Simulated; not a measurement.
A sound run on BeNi (Pm-3m), volume scaled by 0.66, no spin polarisation (unnamed code, DFT, PBE, PAW with the unnamed code's default frozen-core files, scalar-relativistic):

```yaml
crystal:
  lattice:
    - [2.2523938787, 0.0, 0.0]
    - [0.0, 2.2523938787, 0.0]
    - [0.0, 0.0, 2.2523938787]
  atoms:
    - { symbol: Be, position: [0.0, 0.0, 0.0] }
    - { symbol: Ni, position: [0.5, 0.5, 0.5] }
kpoints:
  mp_grid: { grid: [13, 13, 13] }
scf:
  occupations: { method: fermi_dirac, width: 0.03 }
  lower_state_search: "off"
hamiltonian:
  xc: pbe
  pseudopotentials: { kind: paw }
output:
  forces: true
  stress: true
  eigenvalues: true
```

It converged in 6 iterations. The run has no spin polarisation. Pressure 205.28 GPa.

The input is then changed, output keys apart:

```diff
-  occupations: { method: fermi_dirac, width: 0.03 }
+  occupations: { method: methfessel_paxton, width: 0.15 }
-  pseudopotentials: { kind: paw }
+  pseudopotentials: { kind: paw, source: jth }
```

Problem. What happens?

Solution. The calculation finished and met its thresholds. Free energy -6239.0390 eV against -5930.6372 eV (not comparable, since the functional, the files or the filling changed), cell moment 0.00 μB, pressure 207.26 GPa.
```
Warning: <dir> the checks of this Be dataset prove no rule for summing its radial tables, as where they were carried onto another mesh than they were made on, and Gregory's rule is taken, under which a leading mesh point left out moves its sums only by what lay on the interval it spanned. That does not make them correct, and they differ from Quantum ESPRESSO's on this file; a re-export a fraction  …
Warning: <dir> the checks of this Ni dataset prove no rule for summing its radial tables, as where they were carried onto another mesh than they were made on, and Gregory's rule is taken, under which a leading mesh point left out moves its sums only by what lay on the interval it spanned. That does not make them correct, and they differ from Quantum ESPRESSO's on this file; a re-export a fraction  …
Engine: dft
Pseudopotentials: kind: paw
Pseudopotential: Be, paw, valence charge 4, recommended cutoff 1080 eV (normal), Be.paw
Pseudopotential: Ni, paw, valence charge 18, recommended cutoff 2400 eV (normal), Ni.paw
Functional definition: PBE
  parameter kappa = 0.804
  parameter beta = 0.06672455060314922
  exchange = pbe_x(kappa = kappa, mu = beta*pi^2/3)
  correlation = pbe_c(beta = beta)
Crystal: 2 atoms, lattice volume = 11.427 Å³
Basis set: ecut = 2400 eV, 2969 PW (Γ), exchange–correlation on 90×90×90 points (8 copies of the dense FFT grid, shifted against one another)
Bands: 15, of which v1, the nominal top of the filled ones, is band 11 counted from 1 (10 counted from 0)
Symmetry: 48 space group operations
Space group: Pm-3m (ITA 221), of the structure as read, at distance tolerance 2.3e-5 Å
k-points: 84 of 2197
Non-local potential: Be, projectors of the file, l = 0: 2, l = 1: 2
Non-local potential: Ni, projectors of the file, l = 0: 2, l = 1: 2, l = 2: 2
PAW form: soft (Blöchl's): semilocal exchange-correlation on the pseudo side does not see the compensation charge
[...]
  E_vpaw       = 385.143023  (= ΣTr[D̂ρ^β])
  E_aug_tail   = 0.000066  (compensation charges beyond the density's cutoff)
  E_ewald      = -3452.753112
  E_smearing   = 0.000762  (= −TS)
  E_closure    = -0.000000  (closes the sum)
  Σ components = -6239.038955   (vs F -6239.038955, Δ=0.00e0)
--- Forces (eV/Å), atoms counted from 1 ---
  atom   1  Be    -0.00000000     0.00000000    -0.00000000
  atom   2  Ni     0.00000000    -0.00000000     0.00000000
  max |Σ_I F_I| component: 8.66e-29 eV/Å
--- Stress (GPa, compression-positive) ---
      207.262559      -0.000000       0.000000
        0.000000     207.262559       0.000000
        0.000000      -0.000000     207.262559
  P = ⅓ Tr σ = 207.2626 GPa (2072.626 kbar)
--- Band table (eV; the first three rows and the last of 84) ---
  k-point 0: bands = ["-77.8849", "-72.1073", "-38.1246", "-38.1246", "-38.1246", "13.5100", "20.6917", "20.6917", "24.9717", "24.9717", "24.9717", "35.7020", "35.7020", "35.7020", "45.0442"]
  k-point 1: bands = ["-77.8821", "-72.1072", "-38.1454", "-38.1228", "-38.1228", "13.6631", "20.7319", "20.7344", "24.8328", "24.8328", "24.9810", "34.8755", "35.9904", "35.9904", "45.0014"]
  k-point 2: bands = ["-77.8743", "-72.1070", "-38.2026", "-38.1175", "-38.1175", "14.1057", "20.8382", "20.8546", "24.4720", "24.4720", "25.0069", "33.0921", "36.8009", "36.8009", "44.8749"]
  k-point 83: bands = ["-77.7516", "-72.0881", "-38.3942", "-38.3935", "-38.3935", "19.0701", "19.1275", "19.1275", "26.0098", "26.0098", "32.6105", "33.9700", "33.9700", "36.3108", "36.3108"]
```

Of two timed runs behind this (inputs of 2 atoms), the shorter needed 1.2 s of wall time and the longer 10 s, on one thread of Arm Neoverse V1. Launch command: `dft run input.yaml --threads 1 --pin off --max-ram 3072MiB --backend cpu --events-out ev --progress --plain --runs-dir out`. The hosts were shared, and the unnamed code was a development build.
